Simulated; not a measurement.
Input and command of a plane-wave DFT calculation:

```yaml
crystal:
  lattice:
    - [1.500843248, 0.8665122532, 5.76671378]
    - [-1.500843248, 0.8665122532, 5.76671378]
    - [0.0, -1.7330245065, 5.76671378]
  atoms:
    - { symbol: Al, position: [0.80706128, 0.80706128, 0.80706128] }
    - { symbol: Al, position: [0.30673961, 0.30673961, 0.30673961] }
    - { symbol: O, position: [0.97182741, 0.97182741, 0.97182741] }
    - { symbol: O, position: [0.41787587, 0.41787587, 0.41787587] }
    - { symbol: O, position: [0.19349481, 0.19349481, 0.19349481] }
basis:
  ecutwfc: 420
kpoints:
  mp_grid: { grid: [12, 12, 12] }
hamiltonian:
  xc: lda
scf:
  occupations: { method: cold, width: 0.85 }
output:
  forces: true
  stress: true
  eigenvalues: true
```

```bash
dft run input.yaml --threads 1 --pin off --max-ram 2560MiB --backend cpu --events-out ev --progress --plain --runs-dir out
```

Processor: Intel(R) Xeon(R) 6975P-C (Granite Rapids), 1 thread, on a host shared with other jobs.

Estimate time, memory and problem size.

About 7.9 s on 1 thread of Intel(R) Xeon(R) 6975P-C (Granite Rapids), on a shared host, peak memory 0.47 GiB. It solves 18 bands at 189 k points (the mesh reduced by symmetry) with about 841 plane waves, in 8 SCF iterations.
